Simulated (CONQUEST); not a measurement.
Set up this calculation in CONQUEST 1.3, as the native input.

| Quantity | Value |
| --- | --- |
| Task | single point |
| Functional | PBEsol |
| Potentials or basis | PseudoDojo NC PBEsol, DZP, grid cutoff 120 Ha |
| k mesh | 4 × 4 × 4 |
| Occupations | fermi-dirac, width 0.05 eV |
| Spin | no spin polarisation |
| Solver | diagonalisation |
| SCF tolerance | 1e-06 |

The system is InGaSe2.

```
CELL_PARAMETERS angstrom
6.42529 0.00000 0.00000
0.00000 8.14109 0.00000
0.00000 0.00000 8.14109
ATOMIC_POSITIONS crystal
In 0.25000 0.50000 0.50000
In 0.75000 0.00000 0.00000
In 0.25000 0.00000 0.00000
In 0.75000 0.50000 0.50000
Se 0.00000 0.83773 0.66227
Se 0.50000 0.33773 0.16227
Se 0.00000 0.16227 0.33773
Se 0.50000 0.66227 0.83773
Se 0.00000 0.33773 0.83773
Se 0.50000 0.83773 0.33773
Se 0.00000 0.66227 0.16227
Se 0.50000 0.16227 0.66227
Ga 0.25000 0.00000 0.50000
Ga 0.75000 0.50000 0.00000
Ga 0.25000 0.50000 0.00000
Ga 0.75000 0.00000 0.50000
```

The cell comes from a database or a generator and needn't be the stable form of this composition.

These files were run (other wordings do the same):

Conquest_input

```
IO.Title InGaSe2
IO.Coordinates coords.dat
IO.FractionalAtomicCoords T
IO.Iprint 2
IO.Iprint_init 1
General.NumberOfSpecies 3
General.PseudopotentialType hamann
AtomMove.TypeOfRun static
AtomMove.FullStress T
Grid.GridCutoff 120
DM.SolutionMethod diagon
Diag.MPMesh T
Diag.GammaCentred T
Diag.MPMeshX 4
Diag.MPMeshY 4
Diag.MPMeshZ 4
Diag.kT 0.00183747
minE.SCTolerance 1e-6
SC.MaxIters 100
IO.AtomChargeOutput T
IO.DumpChargeDensity T
IO.DumpESPot T
%block ChemicalSpeciesLabel
1 114.820 In
2 78.960 Se
3 69.720 Ga
%endblock
```

coords.dat

```
   12.1420421507     0.0000000000     0.0000000000
    0.0000000000    15.3844342354     0.0000000000
    0.0000000000     0.0000000000    15.3844342354
16
  0.2500000000   0.5000000000   0.5000000000 1 T T T
  0.7500000000   0.0000000000   0.0000000000 1 T T T
  0.2500000000   0.0000000000   0.0000000000 1 T T T
  0.7500000000   0.5000000000   0.5000000000 1 T T T
  0.0000000000   0.8377340000   0.6622660000 2 T T T
  0.5000000000   0.3377340000   0.1622660000 2 T T T
  0.0000000000   0.1622660000   0.3377340000 2 T T T
  0.5000000000   0.6622660000   0.8377340000 2 T T T
  0.0000000000   0.3377340000   0.8377340000 2 T T T
  0.5000000000   0.8377340000   0.3377340000 2 T T T
  0.0000000000   0.6622660000   0.1622660000 2 T T T
  0.5000000000   0.1622660000   0.6622660000 2 T T T
  0.2500000000   0.0000000000   0.5000000000 3 T T T
  0.7500000000   0.5000000000   0.0000000000 3 T T T
  0.2500000000   0.5000000000   0.0000000000 3 T T T
  0.7500000000   0.0000000000   0.5000000000 3 T T T
```

Potentials or basis: PseudoDojo NC PBEsol, DZP, grid cutoff 120 Ha.

The run is started by

```bash
$ OMP_NUM_THREADS=1 Conquest
```

It gave:

| Item | Value |
| --- | --- |
| Pressure | -1.9 GPa |
| Largest force | 0.025 eV/Å |
| Band gap on the k mesh | none (metal or under the smearing width) |
| Mulliken charges | In +0.20; Se -0.32; Ga +0.43 e |

Caveat: Mulliken charges move with the basis; the box holds several primitive cells, so bands are folded and the points are those of the box's own zone; the basis of atomic orbitals isn't converged, which shifts pressures, moduli and gaps.

Run time: 3.6 min on 1 thread of Intel(R) Xeon(R) 6975P-C (Granite Rapids) (shared host), peak memory 2.9 GiB.
